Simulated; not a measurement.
Theory: DFT PBE, scalar-relativistic, plane waves, PAW. All cells share a 420 eV cutoff and Γ-centred k meshes spaced at most about 0.3 Å⁻¹ (about 0.25 or finer for metals, 2π included). No spin polarisation.

Temperature and zero-point effects are left out.

Compare these two cells of Ti4AlN3, each relaxed at this level.

A.

```yaml
crystal:
  lattice:
    - [2.96820, 0.00000, 0.00000]
    - [-1.48410, 2.57054, 0.00000]
    - [0.00000, 0.00000, 23.89553]
  atoms:
    - { symbol: Ti, position: [0.66667, 0.33333, 0.94580] }
    - { symbol: Ti, position: [0.33333, 0.66667, 0.84472] }
    - { symbol: Ti, position: [0.33333, 0.66667, 0.05421] }
    - { symbol: Ti, position: [0.66667, 0.33333, 0.15528] }
    - { symbol: Ti, position: [0.66667, 0.33333, 0.55420] }
    - { symbol: Ti, position: [0.33333, 0.66667, 0.65528] }
    - { symbol: Ti, position: [0.33333, 0.66667, 0.44579] }
    - { symbol: Ti, position: [0.66667, 0.33333, 0.34472] }
    - { symbol: Al, position: [0.66667, 0.33333, 0.75000] }
    - { symbol: Al, position: [0.33333, 0.66667, 0.25000] }
    - { symbol: N, position: [0.00000, 0.00000, 0.89113] }
    - { symbol: N, position: [0.00000, 0.00000, 0.10887] }
    - { symbol: N, position: [0.00000, 0.00000, 0.00000] }
    - { symbol: N, position: [0.00000, 0.00000, 0.60887] }
    - { symbol: N, position: [0.00000, 0.00000, 0.39113] }
    - { symbol: N, position: [0.00000, 0.00000, 0.50000] }
```

B.

```yaml
crystal:
  lattice:
    - [2.99298, 0.00000, 0.00000]
    - [-1.49649, 2.59200, 0.00000]
    - [0.00000, 0.00000, 23.46493]
  atoms:
    - { symbol: Ti, position: [0.00000, 0.00000, 0.15419] }
    - { symbol: Ti, position: [0.00000, 0.00000, 0.65419] }
    - { symbol: Ti, position: [0.00000, 0.00000, 0.34581] }
    - { symbol: Ti, position: [0.00000, 0.00000, 0.84581] }
    - { symbol: Ti, position: [0.33333, 0.66667, 0.05383] }
    - { symbol: Ti, position: [0.66667, 0.33333, 0.55383] }
    - { symbol: Ti, position: [0.33333, 0.66667, 0.44617] }
    - { symbol: Ti, position: [0.66667, 0.33333, 0.94617] }
    - { symbol: Al, position: [0.33333, 0.66667, 0.25000] }
    - { symbol: Al, position: [0.66667, 0.33333, 0.75000] }
    - { symbol: N, position: [0.00000, 0.00000, 0.00000] }
    - { symbol: N, position: [0.00000, 0.00000, 0.50000] }
    - { symbol: N, position: [0.66667, 0.33333, 0.10553] }
    - { symbol: N, position: [0.33333, 0.66667, 0.60553] }
    - { symbol: N, position: [0.66667, 0.33333, 0.39447] }
    - { symbol: N, position: [0.33333, 0.66667, 0.89447] }
```

Task: Which is lower in energy, and by how much?

Result: B is lower, by 79 meV/atom. A has space group P6_3/mmc (No. 194), 11.4 Å³/atom and no gap on its mesh; B has space group P6_3/mmc (No. 194), 11.4 Å³/atom and no gap. In A, around Ti on its first site lie 6 N at 2.15 Å; Al is surrounded by 6 Ti at 2.84 Å and 6 Al at 2.97 Å; N on a site of symmetry 3m has 6 Ti at 2.04–2.15 Å; 2 more sites not described. In B, Ti on its first site has 3 N at 2.07 Å, 3 Al at 2.84 Å and 9 Ti at 2.92–2.99 Å; around Al lie 6 Ti at 2.84 Å and 6 Al at 2.99 Å; N on a site of symmetry -3m is surrounded by 6 Ti at 2.14 Å; 2 more sites not described. Origin: A, invented; B, reached from a cell as deposited in COD, among other starts.

Cells relaxed within their symmetry can be saddle points.
